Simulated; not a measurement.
**Strain response of MnGa**

Level of theory: DFT PBEsol, scalar-relativistic, plane waves, PAW. (420 eV cutoff, 16×16×12 k-mesh, Gaussian smearing of 0.10 eV, collinear spin)

Reference structure (relaxed):

```
Mn Ga
1.0
     2.67196    0.00000    0.00000
     0.00000    2.67196    0.00000
     0.00000    0.00000    3.57550
Mn Ga
1 1
Direct
  0.50000 0.50000 0.50000
  0.00000 0.00000 0.00000
```

Deformation: biaxial strain in the a-b plane, with the length and tilt of c and the atoms relaxed, all within the symmetry that the strain leaves. Energies are extrapolated to zero smearing. Stress is positive in compression, on the Cartesian axes of the cell above.

Strains computed: -2.0, -1.0, +1.0, +2.0 %.

At which strain does the energy stand 1.9 meV/atom over the relaxed crystal with σxx = 2.39, σyy = 2.39, σzz = 0.00 GPa?

-1.0 %.

Wall times with 2 atoms in the input, where recorded: PBEsol single point, 25 s; PBEsol cell relaxation (4 runs), 80 to 98 s each. They ran on one thread (processor not recorded). This isn't a like-for-like benchmark. The program was a development build.
